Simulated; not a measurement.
# WO3: gradients and densities at the nuclei, part 3 of 3

Wanted: quadrupolar parameters for every site of WO3, with a sense of how robust they are. The cell is a computed entry of the Materials Project. Planned: a single point, then r2SCAN, then a check of grid.

DFT, PBE, plane-wave PAW, default files, scalar-relativistic, as far as a step names no other. Earlier steps stand in the parts before.

## (4) A check on settings: kpoints.mp_grid.grid = [2, 2, 4]

File input.yaml:

```yaml
crystal:
  lattice:
    - [7.718553, 0.0, 0.0]
    - [0.0, 7.718553, 0.0]
    - [0.0, 0.0, 3.88256]
  atoms:
    - { symbol: W, position: [0.739668, 0.239668, 0.030514] }
    - { symbol: W, position: [0.260332, 0.760332, 0.030514] }
    - { symbol: W, position: [0.239668, 0.260332, 0.969486] }
    - { symbol: W, position: [0.760332, 0.739668, 0.969486] }
    - { symbol: O, position: [0.747532, 0.247532, 0.506931] }
    - { symbol: O, position: [0.752468, 0.747532, 0.493069] }
    - { symbol: O, position: [0.252468, 0.752468, 0.506931] }
    - { symbol: O, position: [0.247532, 0.252468, 0.493069] }
    - { symbol: O, position: [0.503041, 0.750417, 0.000773] }
    - { symbol: O, position: [0.003041, 0.749583, 0.999227] }
    - { symbol: O, position: [0.750417, 0.496959, 0.999227] }
    - { symbol: O, position: [0.496959, 0.249583, 0.000773] }
    - { symbol: O, position: [0.249583, 0.503041, 0.999227] }
    - { symbol: O, position: [0.749583, 0.996959, 0.000773] }
    - { symbol: O, position: [0.250417, 0.003041, 0.000773] }
    - { symbol: O, position: [0.996959, 0.250417, 0.999227] }
kpoints:
  mp_grid: { grid: [2, 2, 4] }
scf:
  occupations: { method: fermi_dirac, width: 0.02 }
hamiltonian:
  xc: pbe
  pseudopotentials: { kind: paw }
output:
  forces: true
  stress: true
  populations: true
  efg: { quadrupole_moments_barn: { O: -0.02558 }, contact_densities: true }
```

Started as:

```
$ dft run input.yaml --threads 1 --pin off --max-ram 2560MiB --backend cpu --events-out ev --progress --plain --runs-dir out
```

What it wrote:

```text
Warning: RAYON_NUM_THREADS=1 ignored (pool sized by the plan → 1); use --threads N
W: output.efg is read without spin–orbit coupling, which moves field gradients at and beside such atoms by some per cent and up to a factor of two; PAW files take it under magnetization.noncollinear and magnetization.spin_orbit
Engine: dft, aarch64-unknown-linux-gnu
Pseudopotentials: kind: paw
Pseudopotential: W, paw, valence charge 14, recommended cutoff 420 eV (normal), W.paw
Pseudopotential: O, paw, valence charge 6, recommended cutoff 420 eV (normal), O.paw
Functional definition: PBE
  parameter kappa = 0.804
  parameter beta = 0.06672455060314922
  exchange = pbe_x(kappa = kappa, mu = beta*pi^2/3)
  correlation = pbe_c(beta = beta)
Crystal: 16 atoms, lattice volume = 231.308 Å³
Basis set: ecut = 420 eV, 4553 PW (Γ), exchange–correlation on 108×108×54 points (8 copies of the dense FFT grid, shifted against one another)
Bands: 80, of which v1, the nominal top of the filled ones, is band 64 counted from 1 (63 counted from 0)
Symmetry: 8 space group operations
Space group: P-421m (ITA 113), of the structure as read, at distance tolerance 6.1e-5 Å
k-points: 9 of 16
Non-local potential: W, projectors of the file, l = 0: 3, l = 1: 2, l = 2: 2, l = 3: 1
Non-local potential: O, projectors of the file, l = 0: 2, l = 1: 2, l = 2: 1
PAW form: soft (Blöchl's): semilocal exchange-correlation on the pseudo side does not see the compensation charge
PAW one-centre angular grid: W, 590 points (default); XC on 64 Gauss nodes
PAW one-centre angular grid: O, 110 points (default); XC on 64 Gauss nodes
Initial density: superposition of atomic densities (neutral atoms: chi_scale 0, normalization atom), corrected by the library's trained network
Initial wavefunctions: pseudopotential atomic-orbital guess
Functional: x = pbe(κ = 0.804, μ = 0.2195149727645171), c = pbe(β = 0.06672455060314922)
SCF iter   1: F=—  HF=-48353.045743 eV  |F-HF|=—  |Δ(HF+E_count)|=         —  Δρ=2.77e-3  dr2=6.36e-3  ethr=1.77e-3  ⟨swp⟩=5.7  Hψ=2715  notcnv=0  defer=29
preconditioner: auto → Resta (q_TF=auto, 2.472 Å⁻¹)  ε∞=5.8  [insulator: Δε(μ)=0.800 eV  Ē_g=10.935 eV  σ=0.020 eV  W_gap=1.00  n_scr=70 (ndim 8)  ℏωp=23.9 eV  f_vac=0.208  D(μ)=0.00/eV (n_scr^D=0)  ε∞_Penn≈5.8]
SCF iter   2: F=—  HF=-48353.045841 eV  |F-HF|=—  |Δ(HF+E_count)|=   9.79e-5  Δρ=1.54e-3  dr2=1.84e-3  ethr=4.97e-6  ⟨swp⟩=2.0  Hψ=1442  notcnv=0  defer=66
SCF iter   3: F=—  HF=-48353.045887 eV  |F-HF|=—  |Δ(HF+E_count)|=   4.60e-5  Δρ=7.02e-4  dr2=5.56e-4  ethr=1.44e-6  ⟨swp⟩=2.0  Hψ=958  notcnv=0  defer=66
SCF iter   4: F=—  HF=-48353.045926 eV  |F-HF|=—  |Δ(HF+E_count)|=   3.83e-5  Δρ=1.08e-4  dr2=1.75e-5  ethr=4.35e-7  ⟨swp⟩=2.6  Hψ=1147  notcnv=0  defer=66
SCF iter   5: F=—  HF=-48353.045728 eV  |F-HF|=—  |Δ(HF+E_count)|=   1.97e-4  Δρ=7.33e-5  dr2=1.08e-5  ethr=1.37e-8  ⟨swp⟩=2.8  Hψ=1217  notcnv=0  defer=66
SCF iter   6: F=—  HF=-48353.045728 eV  |F-HF|=—  |Δ(HF+E_count)|=   2.68e-7  Δρ=3.72e-5  dr2=2.27e-6  ethr=8.43e-9  ⟨swp⟩=2.0  Hψ=1038  notcnv=0  defer=66
SCF iter   7: F=—  HF=-48353.045728 eV  |F-HF|=—  |Δ(HF+E_count)|=   3.18e-7  Δρ=1.02e-5  dr2=1.96e-7  ethr=1.77e-9  ⟨swp⟩=2.0  Hψ=1007  notcnv=0  defer=66
SCF iter   8: F=-48353.045728 eV  HF=-48353.045728 eV  |F-HF|=1.40e-9  |Δ(HF+E_count)|=   4.81e-8  Δρ=1.84e-6  dr2=1.60e-8  ethr=7.81e-11  ⟨swp⟩=10.6  Hψ=2949  notcnv=0
SCF 1 converged in 8 iterations: F = -48353.045728 eV  dr2 = 1.60e-8
SCF converged after 8 iterations
Free energy (F): -48353.045728 eV
Harris-Foulkes:  -48353.045728 eV  (|F-HF|=1.40e-9)
Internal energy: -48353.045728 eV  (E = F + TS)
E sigma→0 (E₀):  -48353.045728 eV
Fermi energy:    5.877321 eV
--- Per-component energies (eV) ---
  E_band       = -1469.972604
  E_kinetic    = 3861.776516
  E_local      = -11043.134177  (includes V_loc(G=0)·N_el)
  E_nonlocal   = 562.837430
  E_hartree    = 4064.212545
  E_xc         = -1935.907396
  E_vxc        = -2060.982009  (∫ρ·V_xc dr)
  E_paw        = -36139.625891  (= ΣΔE_a)
  E_vpaw       = -918.924481  (= ΣTr[D̂ρ^β])
  E_aug_tail   = 0.029285  (compensation charges beyond the density's cutoff)
  E_ewald      = -7723.234039
  E_smearing   = -0.000000  (= −TS)
  E_closure    = -0.000000  (closes the sum)
  Σ components = -48353.045728   (vs F -48353.045728, Δ=0.00e0)
--- Forces (eV/Å), atoms counted from 1 ---
  atom   1  W     -0.70354777    -0.70354777     0.85934902
  atom   2  W      0.70354777     0.70354777     0.85934902
  atom   3  W     -0.70354777     0.70354777    -0.85934902
  atom   4  W      0.70354777    -0.70354777    -0.85934902
  atom   5  O      0.07553254     0.07553254    -0.86822676
  atom   6  O     -0.07553254     0.07553254     0.86822676
  atom   7  O     -0.07553254    -0.07553254    -0.86822676
  atom   8  O      0.07553254    -0.07553254     0.86822676
  atom   9  O     -0.63324882     0.00880632     0.03463776
  atom  10  O     -0.63324882    -0.00880632    -0.03463776
  atom  11  O      0.00880632     0.63324882    -0.03463776
  atom  12  O      0.63324882    -0.00880632     0.03463776
  atom  13  O     -0.00880632    -0.63324882    -0.03463776
  atom  14  O     -0.00880632     0.63324882     0.03463776
  atom  15  O      0.00880632    -0.63324882     0.03463776
  atom  16  O      0.63324882     0.00880632    -0.03463776
  max |Σ_I F_I| component: 1.11e-16 eV/Å
--- Stress (GPa, compression-positive) ---
       -6.108275       0.000000       0.000000
        0.000000      -6.108275       0.000000
        0.000000       0.000000      -5.929188
  P = ⅓ Tr σ = -6.0486 GPa (-60.486 kbar)
--- PAW observables at the nuclei: V_zz in 10²¹ V/m², potentials from the cell's mean, atoms counted from 1 ---
  atom   1  W  V_zz =    +4.020376   η = 0.2238   by run symmetry: allowed
            electrostatic potential = -14798.557344 V   contact ρ = 8822115.796455 e/Å³
  atom   2  W  V_zz =    +4.020376   η = 0.2238   by run symmetry: allowed
            electrostatic potential = -14798.557344 V   contact ρ = 8822115.796455 e/Å³
  atom   3  W  V_zz =    +4.020376   η = 0.2238   by run symmetry: allowed
            electrostatic potential = -14798.557344 V   contact ρ = 8822115.796455 e/Å³
  atom   4  W  V_zz =    +4.020376   η = 0.2238   by run symmetry: allowed
            electrostatic potential = -14798.557344 V   contact ρ = 8822115.796455 e/Å³
  atom   5  O  V_zz =    +3.656237   η = 0.0467   by run symmetry: allowed   C_q = -2.2615 MHz
            electrostatic potential = -622.428080 V   contact ρ = 2157.610238 e/Å³
  atom   6  O  V_zz =    +3.656237   η = 0.0467   by run symmetry: allowed   C_q = -2.2615 MHz
            electrostatic potential = -622.428080 V   contact ρ = 2157.610238 e/Å³
  atom   7  O  V_zz =    +3.656237   η = 0.0467   by run symmetry: allowed   C_q = -2.2615 MHz
            electrostatic potential = -622.428080 V   contact ρ = 2157.610238 e/Å³
  atom   8  O  V_zz =    +3.656237   η = 0.0467   by run symmetry: allowed   C_q = -2.2615 MHz
            electrostatic potential = -622.428080 V   contact ρ = 2157.610238 e/Å³
  atom   9  O  V_zz =    +4.121680   η = 0.0547   by run symmetry: allowed   C_q = -2.5493 MHz
            electrostatic potential = -622.488946 V   contact ρ = 2157.350420 e/Å³
  atom  10  O  V_zz =    +4.121680   η = 0.0547   by run symmetry: allowed   C_q = -2.5493 MHz
            electrostatic potential = -622.488946 V   contact ρ = 2157.350420 e/Å³
  atom  11  O  V_zz =    +4.121680   η = 0.0547   by run symmetry: allowed   C_q = -2.5493 MHz
            electrostatic potential = -622.488946 V   contact ρ = 2157.350420 e/Å³
  atom  12  O  V_zz =    +4.121680   η = 0.0547   by run symmetry: allowed   C_q = -2.5493 MHz
            electrostatic potential = -622.488946 V   contact ρ = 2157.350420 e/Å³
  atom  13  O  V_zz =    +4.121680   η = 0.0547   by run symmetry: allowed   C_q = -2.5493 MHz
            electrostatic potential = -622.488946 V   contact ρ = 2157.350420 e/Å³
  atom  14  O  V_zz =    +4.121680   η = 0.0547   by run symmetry: allowed   C_q = -2.5493 MHz
            electrostatic potential = -622.488946 V   contact ρ = 2157.350420 e/Å³
  atom  15  O  V_zz =    +4.121680   η = 0.0547   by run symmetry: allowed   C_q = -2.5493 MHz
            electrostatic potential = -622.488946 V   contact ρ = 2157.350420 e/Å³
  atom  16  O  V_zz =    +4.121680   η = 0.0547   by run symmetry: allowed   C_q = -2.5493 MHz
            electrostatic potential = -622.488946 V   contact ρ = 2157.350420 e/Å³
--- Band table (eV; the first three rows and the last of 9) ---
  k-point 0: bands = ["-69.4350", "-69.4348", "-69.4348", "-69.4347", "-33.6556", "-33.6527", "-33.6511", "-33.6511", "-33.6087", "-33.6066", "-33.6066", "-33.6043", "-33.5954", "-33.5954", "-33.5948", "-33.5909", "-12.7332", "-12.4493", "-12.4493", "-12.1715", "-11.9420", "-11.9326", "-11.9212", "-11.9212", "-10.9363", "-10.9133", "-10.8927", "-10.8927", "-1.3327", "-1.2425", "-1.2425", "-1.1123", "0.2877", "1.9591", "1.9591", "1.9697", "2.0476", "2.1117", "2.1117", "2.3884", "2.5454", "2.5454", "2.8352", "2.8479", "2.8479", "2.8610", "3.0870", "3.1423", "3.2230", "3.4978", "3.4978", "3.8334", "3.9557", "4.2655", "4.2655", "4.2814", "4.2922", "4.3202", "4.3202", "4.3229", "4.3273", "4.3924", "4.3924", "5.4717", "6.2576", "6.4474", "6.4474", "6.4945", "6.5601", "9.3949", "9.3949", "9.5018", "9.5138", "9.5314", "9.5314", "10.5299", "10.5641", "10.6110", "10.6110", "10.6570"]
  k-point 1: bands = ["-69.4349", "-69.4347", "-69.4347", "-69.4346", "-33.6541", "-33.6516", "-33.6498", "-33.6498", "-33.6363", "-33.6340", "-33.6340", "-33.6316", "-33.5944", "-33.5944", "-33.5935", "-33.5900", "-12.5452", "-12.2368", "-12.2368", "-11.9236", "-11.6028", "-11.5574", "-11.5574", "-11.5547", "-10.9217", "-10.8989", "-10.8792", "-10.8792", "-1.3253", "-1.2360", "-1.2360", "-1.1102", "0.3316", "0.5016", "0.5883", "0.5883", "0.6547", "0.9118", "1.0712", "1.0712", "1.1031", "2.1091", "2.1091", "2.4248", "2.4248", "2.5756", "2.5934", "3.1524", "3.1524", "3.3133", "3.3511", "3.5104", "3.6292", "3.6581", "3.9552", "3.9552", "4.2643", "4.4023", "4.4023", "4.8459", "4.8459", "4.8530", "4.8847", "5.4759", "6.2848", "7.9912", "7.9956", "7.9956", "8.0738", "9.4034", "9.4034", "9.9004", "9.9384", "9.9444", "9.9444", "10.5687", "10.6411", "11.6389", "11.6389", "12.2864"]
  k-point 2: bands = ["-69.4348", "-69.4347", "-69.4347", "-69.4345", "-33.6652", "-33.6621", "-33.6621", "-33.6591", "-33.6526", "-33.6489", "-33.6479", "-33.6479", "-33.5931", "-33.5931", "-33.5921", "-33.5887", "-12.4503", "-12.1651", "-12.1651", "-11.9146", "-10.9725", "-10.9386", "-10.9386", "-10.9081", "-10.9055", "-10.8845", "-10.8650", "-10.8650", "-1.3167", "-1.2993", "-1.2993", "-1.2908", "-1.1920", "-1.0892", "-1.0892", "-0.9322", "0.2943", "0.3122", "0.3787", "0.3842", "0.3842", "2.1145", "2.1145", "2.1541", "2.1698", "2.1698", "2.1889", "2.8386", "2.8386", "3.1771", "3.1938", "3.2264", "3.5721", "3.7274", "3.7274", "3.7293", "4.1398", "4.4118", "4.4118", "5.4158", "5.4218", "5.4316", "5.4316", "5.4813", "6.2964", "9.2848", "9.2982", "9.2982", "9.3660", "9.4156", "9.4156", "10.4876", "10.5874", "10.6294", "10.6294", "10.6485", "10.6976", "11.8859", "11.8859", "13.2099"]
  k-point 8: bands = ["-69.4347", "-69.4347", "-69.4347", "-69.4347", "-33.6622", "-33.6622", "-33.6622", "-33.6622", "-33.6239", "-33.6239", "-33.6223", "-33.6223", "-33.6190", "-33.6190", "-33.6174", "-33.6174", "-11.7451", "-11.7451", "-11.7377", "-11.7377", "-11.4411", "-11.4411", "-11.4335", "-11.4335", "-10.9377", "-10.9377", "-10.9377", "-10.9377", "-1.1981", "-1.1981", "-1.1977", "-1.1977", "0.4495", "0.4495", "0.5053", "0.5053", "0.6722", "0.6722", "0.7421", "0.7421", "1.0517", "1.0517", "1.0654", "1.0654", "1.1098", "1.1098", "1.1757", "1.1757", "1.7483", "1.7483", "1.7795", "1.7795", "4.6768", "4.6768", "4.7230", "4.7230", "4.7256", "4.7256", "4.7394", "4.7394", "5.0203", "5.0203", "5.0244", "5.0244", "8.8288", "8.8288", "8.8748", "8.8748", "9.7374", "9.7374", "9.7688", "9.7688", "9.8941", "9.8941", "9.9313", "9.9313", "13.9886", "13.9886", "13.9977", "13.9977"]
--- Löwdin populations: 16 sites ---
  site symbol       q [e]
     0      W     12.0930
     1      W     12.0930
     2      W     12.0930
     3      W     12.0930
     4      O      6.5755
     5      O      6.5755
     6      O      6.5755
     7      O      6.5755
     8      O      6.5899
     9      O      6.5899
    10      O      6.5899
    11      O      6.5899
    12      O      6.5899
    13      O      6.5899
    14      O      6.5899
    15      O      6.5899
  spilling = 0.004742 (of n_electrons = 128.000000)
```

Wall time 20 s (1 thread of Arm Neoverse V1, shared host); peak memory 0.49 GiB.

At the end: gap on the mesh 0.78 eV, largest force 1.315 eV/Å, pressure -6.0 GPa.

What changed since step 2 (V_zz in 10²¹ V/m²):

| site | atoms | V_zz, PBE | V_zz, new settings | η, PBE | η, new settings |
| --- | --- | --- | --- | --- | --- |
| W | 1, 2, 3, … | 3.88 | 4.02 | 0.24 | 0.22 |
| O5 | 5, 6, 7, … | 3.68 | 3.66 | 0.04 | 0.05 |
| O9 | 9, 10, 11, … | 4.22 | 4.12 | 0.06 | 0.05 |

The sizes of the gradients above 0.15 moved by 2.4 % in the median, 4 % at the site that moves most (small gradients counted from 0.15; W, 3.88 to 4.02). The free energy moved by +10.5 meV/atom. These settings are under the usual standard, and the error shows.

## (5) From gradients to spectra (values of step 2)

¹⁷O (I = 5/2, Q = -25.58 mb) at 9.40 T, Larmor frequency 54.3 MHz. Second-order quadrupolar shifts of the central transition; chemical shifts are not computed, so all sites share one zero.

| site | count | C_Q (MHz) | η | ν_Q (MHz) | δ_QIS (ppm) |
| --- | --- | --- | --- | --- | --- |
| O5 | 4 | -2.28 | 0.04 | 0.341 | -10.6 |
| O9 | 8 | -2.61 | 0.06 | 0.392 | -13.9 |

¹⁷O central transition, static powder:

(kHz, intensity): (-2.9, 0), (-2.6, 48), (-2.3, 84), (-2.1, 63), (-1.8, 100), (-1.5, 69), (-1.3, 59), (-1.0, 54), (-0.7, 51), (-0.5, 50), (-0.2, 50), (0.1, 42), (0.3, 42), (0.6, 48), (0.9, 67), (1.1, 71), (1.4, 61), (1.7, 0)

## (6) Results

This closing draws on all 3 parts.

| quantity | value |
| --- | --- |
| state (step 2) | gap on the mesh 0.81 eV, largest force 1.096 eV/Å, pressure -6.1 GPa |
| V_zz by site, step 2 (10²¹ V/m²) | W 3.88, O5 3.68, O9 4.22 |
| largest C_Q in size, step 2 | 2.61 MHz, ¹⁷O at O9 |
| step 3 (functional r2SCAN) against step 2 | 7 % in the median, 8 % at the site that moves most (small gradients counted from 0.15; O9, 4.22 to 4.54) |
| step 4 (kpoints.mp_grid.grid = [2, 2, 4]) against step 2 | 2.4 % in the median, 4 % at the site that moves most (small gradients counted from 0.15; W, 3.88 to 4.02); coarse settings |

**Reading.** Site O9 (2 W at 1.88–1.99 Å, angle 180°) carries the largest gradient. With so small a gap the gradients can converge slowly in k; no denser mesh was tried here. The atoms are not relaxed at this level (largest force 1.10 eV/Å). Going from PBE to r2SCAN moves the gradients by up to 8 %. At 9.40 T the ¹⁷O line of the largest coupling listed spans about 1.6 kHz under magic-angle spinning and 4.1 kHz static, from the quadrupolar part alone (no shift anisotropy). At this cell the PBE pressure is -6 GPa, so with PBE the cell would shrink if it were relaxed. The gap, too, lacks spin–orbit coupling.

The gaps are Kohn-Sham values of a semilocal functional, not quasiparticle or optical gaps. Such gaps usually fall short of the measured ones.
